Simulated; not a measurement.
# V: the effect of functional

V:

```
CELL_PARAMETERS angstrom
-1.54405 1.54405 1.54405
1.54405 -1.54405 1.54405
1.54405 1.54405 -1.54405
ATOMIC_POSITIONS crystal
V 0.00000 0.00000 0.00000
```

The cell isn't the ideal one: volume scaled by 1.06.

Alike in all runs:

- Program: an electronic-structure code
- Task: single point
- Potentials or basis: all-electron LAPW, scalar-relativistic
- Cutoff: 246 eV (chosen from the basis error)
- Basis error allowed: 0.001 eV/atom
- k mesh: 12 × 12 × 12
- Occupations: fermi-dirac, width 0.05 eV
- Spin: collinear spin, ferromagnetic start
- Starting moments: [2.0] μB

```tsv
functional	pressure (GPa)	moment (μB)
LDA	?	?
PBEsol	-19.7	0.00
r2SCAN	-14.8	0.61
```

Task: What does the run with functional LDA give?

Result: Pressure -24.8 GPa; moment 0.00 μB.

Caveats: the starting moments weren't kept (some runs).

Wall-clock times: LDA single point, 5.5 s; PBEsol single point, 8.1 s; r2SCAN single point, 17 s. They ran on 2 threads of Arm Neoverse V2. Each time covers all that its run computed. The hosts were shared, so the times are rough. The program was a development build.
